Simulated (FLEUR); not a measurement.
# HfTc in FLEUR: convergence with Kmax

Crystal: HfTc.

```
Hf Tc
1.0
     3.27000    0.00000    0.00000
     0.00000    3.27000    0.00000
     0.00000    0.00000    3.27000
Hf Tc
1 1
Direct
  0.99448 0.00564 0.00311
  0.50276 0.50447 0.49722
```

The cell isn't the ideal one: atoms moved at random.

* Program: FLEUR MaX-R8.1 (later development tree)
* Task: convergence study
* Functional: PBE
* Potentials or basis: all-electron
* Basis: FLAPW
* Kmax: 2.6 1/bohr
* k mesh: 4 × 4 × 4
* Occupations: fermi-dirac, width 0.05 eV
* Spin: no spin polarisation

These are the settings of the first run; the series varies Kmax, with any setting tied to it.

Hardware: 1 thread of Intel(R) Xeon(R) Platinum 8488C (Sapphire Rapids), with other jobs on the host.

Problem. The values tried are 2.6, 3, 3.4, 3.8, 4.2, 4.6, 5, 5.5, loosest first. From which on does the energy stay within 1 meV/atom of the tightest run that finished?

Solution. From 5 on.

```tsv
Kmax	energy less the tightest run, at zero smearing (meV/atom)	largest force (eV/Å)	SCF cycles	CPU time (s)	peak memory (GiB)
2.6	1720.50	0.133	23	180	0.22
3	449.36	0.171	23	190	0.23
3.4	124.87	0.159	23	190	0.23
3.8	27.35	0.166	23	210	0.23
4.2	6.02	0.166	23	220	0.23
4.6	1.28	0.166	23	250	0.23
5	0.27	0.166	23	290	0.23
5.5	0.00	0.166	23	390	0.23
```

Against the tightest run, the largest force stays within 0.005 eV/Å from 3.8 on. The tightest run that finished is the yardstick and may itself not be fully converged.

Caveat, for the tightest run too: the k mesh is coarse (spacing up to 0.48 Å⁻¹), so the values aren't converged. The run has no spin-orbit coupling, so splittings on Hf are missing.
